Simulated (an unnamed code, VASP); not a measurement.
# One calculation of CdO, two programs

INCAR

```
PREC     = Accurate       # precision mode
ENCUT    = 520            # plane-wave cutoff, eV
EDIFF    = 1E-7           # SCF threshold, eV
ISMEAR   = -1             # smearing method
SIGMA    = 0.05           # smearing width, eV
LREAL    = False          # projectors in reciprocal space
LASPH    = True           # aspherical terms in the spheres
NELM     = 100            # most SCF steps
ALGO     = Normal         # electronic algorithm
ISIF     = 2              # what is computed and relaxed
LWAVE    = False          # write WAVECAR
LCHARG   = False          # write CHGCAR
GGA      = PE             # functional
NBANDS   = 26             # bands
```

Contents of KPOINTS:

```
Automatic mesh
0
Gamma
  8 8 5
```

The input POSCAR:

```
CdO
1.0
    3.5695085438      0.0000000000      0.0000000000
   -1.7847542720      3.0912850780      0.0000000000
    0.0000000000      0.0000000000      5.6115532540
Cd O
2 2
Direct
    0.3333333333      0.6666666667      0.9986615200
    0.6666666667      0.3333333333      0.4986615200
    0.3333333333      0.6666666667      0.3862384800
    0.6666666667      0.3333333333      0.8862384800
```

File input.yaml:

```yaml
crystal:
  lattice:
    - [3.5695085438, 0.0, 0.0]
    - [-1.784754272, 3.091285078, 0.0]
    - [0.0, 0.0, 5.611553254]
  atoms:
    - { symbol: Cd, position: [0.3333333333, 0.6666666667, 0.99866152] }
    - { symbol: Cd, position: [0.6666666667, 0.3333333333, 0.49866152] }
    - { symbol: O, position: [0.3333333333, 0.6666666667, 0.38623848] }
    - { symbol: O, position: [0.6666666667, 0.3333333333, 0.88623848] }
hamiltonian:
  xc: pbe
  pseudopotentials: { kind: paw }
kpoints:
  mp_grid: { grid: [8, 8, 5] }
scf:
  occupations: { method: fermi_dirac, width: 0.05 }
output:
  forces: true
  stress: true
  eigenvalues: true
  write_density: true
  write_potential: true
  elf: true
  volumetric_format: npy
```

Change from the starting cell: volume scaled by 0.94.

Alike in both runs: task single point; functional PBE; k mesh 8 × 8 × 5; occupations fermi-dirac, width 0.05 eV; no spin polarisation.

|  | VASP | unnamed code |
| --- | --- | --- |
| version | VASP 6.6.1 | unnamed code |
| potentials or method | VASP PAW PBE potentials, release 64 (Cd, O) | unnamed-code PAW |
| plane-wave cutoff (eV) | 520 | 420 |
| valence electrons in the cell | 36 | 52 |

|  | VASP | unnamed code | unnamed code less VASP |
| --- | --- | --- | --- |
| gap on the k mesh at the Fermi level (eV) | none | none | - |
| pressure (GPa) | 11.6 | 10.0 | -1.63 |
| largest component of the traceless stress (GPa) | 0.48 | 0.40 | -0.078 |
| rms of the force components (eV/Å) | 0.022 | 0.020 | -0.0021 |

Atom by atom the forces differ by 0.002 eV/Å (rms over components). A gap of «none» marks a metal or a gap that the smearing closes. The two sets of potentials don't hold the same shells in valence.

Caveats: the pressure holds a Pulay correction of +0.4 GPa for the finite cutoff (unnamed code).

Cost of the runs:

|  | VASP | unnamed code |
| --- | --- | --- |
| wall time | not given | 4.5 s |
| run on | 1 core | 1 thread |
| processor | Intel Xeon Platinum 8488C (Sapphire Rapids) | Intel Xeon at 2.3 GHz |
| launch command | `mpirun -np 1 vasp_std > vasp.out` | `dft run input.yaml --threads 1 --pin off --max-ram 3584MiB --backend cpu --events-out ev --progress --plain --runs-dir out` |

Each time is that of a single run on a shared host, so it is rough. A run may also have computed things that aren't shown. The unnamed code was a development build. These times show the scale of the cost.
